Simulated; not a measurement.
## Na₃PS₄: consecutive steps of a trajectory

All numbers below come from DFT PBEsol, scalar-relativistic, plane waves, PAW. Settings: plane waves to 420 eV, k-mesh 2×2×2 (shifted by 0.5, 0.5, 0.5 steps), Fermi–Dirac smearing 0.22 eV. The mesh is coarse. No spin polarisation.

16 atoms, starting at 1.10 times the perfect crystal's volume (space group I-43m, the cell as given, not relaxed at this level); Langevin thermostat and barostat at 2600 K (friction 0.005 fs⁻¹), target pressure 2 GPa; 28 steps of 6 fs. The run is short and not equilibrated. The steps keep the starting cell's plane waves. The time step is on the long side.

Positions in Å, velocities in 0.01 Å/fs, forces in eV/Å; dE is the potential energy from the first frame shown.

```xyz
16
Lattice="7.1464 0.0000 0.0000 0.0000 7.1464 0.0000 0.0000 0.0000 7.1464" Properties=species:S:1:pos:R:3:v100:R:3:forces:R:3 pbc="T T T" time_fs=54.00 dE_eV=0.0000 T_K=1730
Na    3.5126    0.5303   -0.3405   -0.6294    1.0721   -0.6966   -0.7925   -0.1241   -0.5154
Na    0.1436    3.9374    3.3089    0.6237    0.5325   -0.6707   -0.1386   -1.0048    0.1757
Na   -0.0804   -0.7010    4.0527    0.4821   -0.7485    0.7796    0.6712    0.9065   -0.5475
Na    3.2852    4.1603    0.1829   -0.8428    1.5169    0.2966    0.1597   -0.0928   -0.0639
Na   -0.0991    3.2149    0.4107   -0.3994    0.1407    0.7349    0.1996    0.5076   -0.6570
Na    4.1875    0.0327    3.2130    0.2672    0.0135   -0.4963   -0.0272    0.0280    0.2279
P    -0.2502   -0.1968   -0.1129    0.4528   -0.6085    0.3788    1.1607    2.9972    0.9044
P     3.6504    3.4095    3.5353   -0.0283    0.2051    0.4988    2.3808    0.8361    2.6445
S     5.5746    1.2279    0.8117   -0.5467   -0.4331   -0.2664    1.2498   -1.4236    0.9371
S     2.2913    4.4331    4.7343   -0.1518   -0.2235   -0.9112    0.2656    0.3230   -0.1500
S     2.8683    2.0792    2.3993    0.8899   -0.3574   -0.5429   -2.1404   -0.7787   -1.9490
S     5.6040    5.7602    6.0254    0.2342    0.4158   -0.1885    0.3673   -0.7907    0.1973
S     1.0308    1.2718    5.7695   -0.8682   -0.6272   -0.5758   -0.9496   -1.6373    0.8272
S     4.8449    4.7188    2.4295    0.0774   -0.7894    1.4282   -0.1339    0.2778   -0.3056
S     1.2492    6.2023    1.3655   -1.6249    0.9080   -0.9732   -1.3331   -0.3874   -1.0988
S     5.0705    2.4427    4.8146    1.1633    1.1047   -0.5083   -0.9392    0.3631   -0.6269
16
Lattice="7.1423 0.0000 0.0000 0.0000 7.1423 0.0000 0.0000 0.0000 7.1423" Properties=species:S:1:pos:R:3:v100:R:3:forces:R:3 pbc="T T T" time_fs=60.00 dE_eV=-0.0427 T_K=1618
Na    3.4656    0.5908   -0.3889   -0.8561    0.9647   -0.9285   -0.6573   -0.0483   -0.5353
Na    0.1792    3.9630    3.2701    0.5549    0.3845   -0.5636   -0.2229   -1.0967    0.1475
Na   -0.0610   -0.7289    4.1009    0.1669   -0.1866    0.8807    0.7151    0.9680   -0.7320
Na    3.2361    4.2477    0.2084   -0.7226    1.4712    0.5608    0.2515   -0.1174   -0.0418
Na   -0.1282    3.2254    0.4550   -0.5926    0.2426    0.7436    0.0504    0.2985   -0.7119
Na    4.2001    0.0328    3.1915    0.2455   -0.0096   -0.1584    0.0881    0.0173    0.2382
P    -0.2273   -0.2248   -0.0831    0.1969   -0.2731    0.5165   -0.0145    3.6184   -0.0956
P     3.6644    3.4299    3.5788    0.5119    0.3763    0.9048    1.8227   -0.9059    1.4530
S     5.5434    1.1815    0.7925   -0.3823   -1.0738   -0.3467    1.3275   -1.2301    1.0854
S     2.2795    4.4259    4.6884   -0.2227    0.0907   -0.4815   -0.0154    0.5701    0.3950
S     2.9040    2.0553    2.3599    0.3998   -0.2940   -0.6380   -1.6488    0.3925   -0.9669
S     5.6265    5.7739    6.0030    0.5957    0.1202   -0.4263    0.0986   -1.1276    0.3947
S     0.9672    1.2262    5.7512   -1.2074   -0.8556    0.0790   -0.6887   -1.4696    0.8838
S     4.8462    4.6826    2.5064    0.0886   -0.2534    1.1110    0.2095    1.0860   -1.0769
S     1.1418    6.2495    1.3068   -1.8388    0.7324   -0.8737   -0.2764   -0.9537   -0.1618
S     5.1312    2.4979    4.7835    0.9462    0.7481   -0.4095   -1.0393   -0.0014   -0.2754
16
Lattice="7.1380 0.0000 0.0000 0.0000 7.1380 0.0000 0.0000 0.0000 7.1380" Properties=species:S:1:pos:R:3:v100:R:3:forces:R:3 pbc="T T T" time_fs=66.00 dE_eV=0.1576 T_K=1516
Na    3.4128    0.6484   -0.4514   -0.8015    0.9791   -1.1472   -0.4112    0.0303   -0.4195
Na    0.2061    3.9859    3.2388    0.3395    0.4583   -0.4178   -0.2679   -1.1031    0.0950
Na   -0.0396   -0.7298    4.1517    0.5618    0.1402    0.8527    0.8340    0.9507   -1.0911
Na    3.1856    4.3321    0.2402   -0.8894    1.4274    0.5066    0.3079   -0.1325   -0.0116
Na   -0.1754    3.2362    0.4813   -0.9979    0.1689    0.1371   -0.0664    0.1761   -0.7325
Na    4.2066    0.0427    3.1791    0.0622    0.3366   -0.1927    0.1357    0.0018    0.2193
P    -0.2096   -0.2193   -0.0548    0.2081    0.4809    0.2332   -1.9496    3.9374   -2.1483
P     3.7070    3.4407    3.6434    0.8835   -0.0330    1.1578    0.7639   -1.8376   -0.3065
S     5.5304    1.1183    0.7825    0.0274   -0.9663    0.0402    0.9261   -0.7486    1.2094
S     2.2744    4.4207    4.6499    0.0822   -0.1612   -0.6609   -0.2046    0.7189    0.8832
S     2.9056    2.0334    2.3084   -0.2382   -0.3028   -0.9389   -1.0816    1.3993    0.0726
S     5.6688    5.7748    5.9731    0.9011    0.0126   -0.4173   -0.2292   -1.2971    0.7398
S     0.8966    1.1739    5.7476   -1.0928   -0.8244   -0.0877   -0.3098   -1.0216    0.8199
S     4.8485    4.6775    2.5602    0.1066    0.2139    0.6893    0.4223    1.5090   -1.5810
S     1.0382    6.2834    1.2559   -1.4064    0.4390   -0.6206    1.7553   -1.9120    1.8054
S     5.1686    2.5557    4.7506    0.4416    1.1692   -0.5216   -0.6250   -0.6710    0.4460
16
Lattice="7.1343 0.0000 0.0000 0.0000 7.1343 0.0000 0.0000 0.0000 7.1343" Properties=species:S:1:pos:R:3:v100:R:3:forces:R:3 pbc="T T T" time_fs=72.00 dE_eV=0.5082 T_K=1246
Na    3.3655    0.6955   -0.5204   -0.6899    0.6082   -1.1325   -0.1768    0.0788   -0.2038
Na    0.2154    3.9908    3.2218   -0.0272   -0.2181   -0.1069   -0.2808   -1.0307   -0.0012
Na   -0.0012   -0.7258    4.1973    0.7353   -0.0375    0.6835    0.9743    0.8127   -1.5491
Na    3.1411    4.4184    0.2631   -0.5388    1.5267    0.2641    0.2915   -0.1353    0.0238
Na   -0.2283    3.2561    0.4903   -0.7762    0.5475    0.1754   -0.1212    0.1459   -0.7088
Na    4.2138    0.0526    3.1801    0.2460   -0.0035    0.2746    0.0891    0.0177    0.1682
P    -0.2206   -0.1756   -0.0525   -0.6399    0.9024   -0.2660   -2.6073    3.1866   -3.3242
P     3.7715    3.4339    3.7077    1.1266   -0.0521    0.8616   -1.4346   -0.9575   -2.3272
S     5.5311    1.0567    0.7874    0.0075   -0.9919    0.1483    0.0222    0.0957    1.3267
S     2.2634    4.4150    4.6213   -0.3887    0.0320   -0.1939    0.0530    0.5536    1.0896
S     2.8809    2.0184    2.2598   -0.4918   -0.1342   -0.5797   -0.6042    1.7223    0.7437
S     5.7136    5.7580    5.9449    0.6535   -0.4723   -0.3977   -0.6326   -1.2984    1.0115
S     0.8317    1.1277    5.7414   -1.0167   -0.6290   -0.0330    0.1323   -0.2951    0.6661
S     4.8385    4.6966    2.5818   -0.3537    0.5041    0.0610    0.4726    1.4780   -1.7408
S     0.9564    6.2875    1.2315   -1.1917   -0.2479   -0.0656    2.9914   -2.5034    2.9894
S     5.1893    2.6242    4.7192    0.4701    1.0518   -0.3183    0.8312   -1.8709    1.8362
16
Lattice="7.1314 0.0000 0.0000 0.0000 7.1314 0.0000 0.0000 0.0000 7.1314" Properties=species:S:1:pos:R:3:v100:R:3:forces:R:3 pbc="T T T" time_fs=78.00 dE_eV=0.6756 T_K=1424
Na    3.3310    0.7347   -0.5970   -0.3958    0.7070   -1.4009   -0.0265    0.0877    0.0205
Na    0.2102    3.9673    3.2102   -0.1358   -0.4968   -0.2501   -0.2390   -0.9190   -0.1073
Na    0.0494   -0.7350    4.2213    0.9597   -0.3075    0.1278    1.0306    0.5932   -1.8887
Na    3.1014    4.4974    0.2835   -0.7562    1.1689    0.4217    0.2087   -0.1111    0.0449
Na   -0.2801    3.2841    0.4801   -0.9585    0.4292   -0.5017   -0.1505    0.1569   -0.6518
Na    4.2396    0.0583    3.1966    0.6552    0.2026    0.3097   -0.0222    0.0717    0.1171
P    -0.2824   -0.1000   -0.0891   -1.2216    1.3727   -0.8276   -0.4631    0.5716   -1.9561
P     3.8202    3.4286    3.7410    0.3487    0.0348    0.1820   -3.5420    0.2508   -3.5556
S     5.5234    0.9915    0.8141   -0.3205   -1.0417    0.7881   -1.4313    1.4708    1.7133
S     2.2409    4.4277    4.6076   -0.2777    0.4152   -0.2046    0.6356    0.1711    1.0421
S     2.8392    2.0035    2.2301   -0.8246   -0.3412   -0.3418   -0.2104    1.6740    1.1564
S     5.7602    5.7296    5.9374    0.9267   -0.4041    0.2081   -1.1860   -1.3546    0.7937
S     0.7767    1.0819    5.7505   -0.7607   -0.7844    0.3641    0.6288    0.7956    0.1220
S     4.8211    4.7192    2.5800   -0.1592    0.2858   -0.0836    0.4861    1.2236   -1.7042
S     0.8932    6.2714    1.2268   -0.9702   -0.1564   -0.1623    2.2428   -1.9781    2.0222
S     5.2227    2.6815    4.7114    0.8231    0.8165    0.2079    2.0384   -2.7041    2.8314
16
Lattice="7.1297 0.0000 0.0000 0.0000 7.1297 0.0000 0.0000 0.0000 7.1297" Properties=species:S:1:pos:R:3:v100:R:3:forces:R:3 pbc="T T T" time_fs=84.00 dE_eV=0.6570 T_K=1408
Na    3.3061    0.7791   -0.6905   -0.3831    0.7794   -1.6977    0.1748    0.0928    0.2153
Na    0.1878    3.9297    3.1896   -0.5980   -0.7081   -0.4134   -0.1288   -0.7964   -0.1266
Na    0.1151   -0.7431    4.2273    1.2115    0.0032    0.0991    0.8933    0.3563   -1.9375
Na    3.0522    4.5642    0.3157   -0.8632    1.0965    0.6524    0.1531   -0.0754    0.0320
Na   -0.3304    3.3132    0.4495   -0.7241    0.5711   -0.5050   -0.1990    0.1715   -0.5841
Na    4.2768    0.0727    3.2157    0.6091    0.2821    0.3548   -0.0971    0.1169    0.1127
P    -0.3530   -0.0213   -0.1426   -1.0066    0.9991   -0.7654    0.9043   -2.1147    0.0717
P     3.8229    3.4362    3.7227   -0.1409    0.2135   -0.6843   -2.6354   -0.0656   -2.7158
S     5.4960    0.9371    0.8664   -0.6411   -0.6757    0.9814   -2.4548    2.4425    1.9380
S     2.2278    4.4411    4.5972   -0.1247    0.0501   -0.1107    0.8252   -0.0432    0.9813
S     2.7926    2.0028    2.2127   -0.6806    0.3225   -0.1999    0.0737    1.5259    1.4096
S     5.7995    5.6975    5.9509    0.4013   -0.6144    0.2403   -1.4956   -1.2967    0.2407
S     0.7411    1.0462    5.7811   -0.3504   -0.2724    0.6045    1.3857    2.1835   -0.9545
S     4.8083    4.7419    2.5623   -0.2350    0.4825   -0.4737    0.4426    0.9280   -1.5714
S     0.8347    6.2534    1.2240   -1.0381   -0.3391   -0.0035    1.5144   -1.3559    1.0789
S     5.2889    2.7119    4.7285    1.2977    0.2756    0.3080    0.6436   -2.0695    1.8095
16
Lattice="7.1286 0.0000 0.0000 0.0000 7.1286 0.0000 0.0000 0.0000 7.1286" Properties=species:S:1:pos:R:3:v100:R:3:forces:R:3 pbc="T T T" time_fs=90.00 dE_eV=0.5241 T_K=1524
Na    3.2840    0.8190   -0.7964   -0.3083    0.5592   -1.8175    0.3887    0.1233    0.3658
Na    0.1536    3.8904    3.1543   -0.5193   -0.5654   -0.7363    0.0415   -0.6590   -0.0412
Na    0.1876   -0.7499    4.2278    1.1788   -0.2644   -0.0437    0.6615    0.1304   -1.8117
Na    3.0072    4.6361    0.3671   -0.6273    1.3273    1.0551    0.1234   -0.0681   -0.0287
Na   -0.3770    3.3506    0.4241   -0.8374    0.6890   -0.3365   -0.2448    0.1515   -0.5440
Na    4.2996    0.0905    3.2423    0.1727    0.3168    0.5509   -0.1182    0.1600    0.1347
P    -0.4221    0.0269   -0.1919   -1.2987    0.5039   -0.6981    0.9125   -3.2262    2.0117
P     3.7915    3.4490    3.6698   -0.7087    0.1818   -0.9352   -0.7244   -0.6151   -1.4064
S     5.4491    0.9142    0.9244   -0.8704   -0.0899    0.9004   -2.1974    2.3904    1.3401
S     2.2326    4.4413    4.6001    0.2809   -0.0232    0.2225    0.6344   -0.0692    0.8995
S     2.7462    2.0313    2.2133   -0.8291    0.6212    0.2397    0.2886    1.3291    1.4987
S     5.8129    5.6636    5.9674    0.0750   -0.4647    0.2923   -1.5170   -1.0731   -0.2987
S     0.7219    1.0351    5.7976   -0.2490   -0.0251   -0.0735    1.8152    2.9281   -1.4857
S     4.7959    4.7773    2.5271   -0.1655    0.6815   -0.6538    0.2971    0.4670   -1.2152
S     0.7855    6.2216    1.2420   -0.6494   -0.6352    0.5406    0.9523   -0.7813    0.3422
S     5.3722    2.7133    4.7519    1.3308   -0.1332    0.3574   -1.3134   -1.1877    0.2389
```

Problem. What is the next frame? The thermostat's random kicks make it one of many possible.

Solution.
```xyz
16
Lattice="7.1266 0.0000 0.0000 0.0000 7.1266 0.0000 0.0000 0.0000 7.1266" Properties=species:S:1:pos:R:3:v100:R:3:forces:R:3 pbc="T T T" time_fs=96.00 dE_eV=0.3853 T_K=2003
Na    3.2719    0.8606   -0.9002   -0.0487    0.8415   -1.6395    0.5205    0.1772    0.4595
Na    0.1241    3.8423    3.0901   -0.4454   -0.9880   -1.3538    0.1884   -0.5432    0.1214
Na    0.2700   -0.7702    4.2107    1.5327   -0.4386   -0.4457    0.3722   -0.0317   -1.4838
Na    2.9721    4.7186    0.4263   -0.5168    1.4620    0.9072    0.1012   -0.0882   -0.1492
Na   -0.4270    3.4007    0.3963   -0.8368    1.0060   -0.5859   -0.2594    0.0865   -0.5410
Na    4.3060    0.1207    3.2771    0.0846    0.6832    0.6433   -0.0595    0.0899    0.1715
P    -0.5067    0.0520   -0.2150   -1.4684    0.3623   -0.0397    1.5227   -2.9193    2.3655
P     3.7429    3.4647    3.6058   -0.7475    0.3660   -1.0947    0.6494   -0.7023   -0.6672
S     5.3849    0.9242    0.9775   -1.1590    0.3999    0.8070   -1.5311    2.0345    0.5261
S     2.2502    4.4245    4.6129    0.2898   -0.4809    0.2416    0.2290    0.0872    0.8567
S     2.7040    2.0638    2.2411   -0.5462    0.4611    0.6961    0.3827    1.1184    1.3454
S     5.8004    5.6210    5.9847   -0.4221   -0.8607    0.3031   -1.3267   -0.5869   -0.6972
S     0.7202    1.0433    5.7831    0.1256    0.2560   -0.2863    0.9860    2.3543   -0.7129
S     4.7875    4.8147    2.4707   -0.0923    0.5634   -1.1568    0.0385   -0.0551   -0.6751
S     0.7464    6.1720    1.2739   -0.6926   -0.9131    0.4875    0.4705   -0.2600   -0.1747
S     5.4520    2.7050    4.7812    1.2921   -0.0813    0.5730   -2.2845   -0.7611   -0.7449
```

Wall times with 16 atoms in the input: PBEsol single point, 3.6 s; PBEsol dynamics run, 2 min. They ran on 4 threads (processor not recorded). Launch command: `dft run input.yaml --threads 4 --pin off --max-ram 5120MiB --backend cpu --events-out ev --progress --plain --runs-dir out`. This isn't a like-for-like benchmark. The program was a development build.
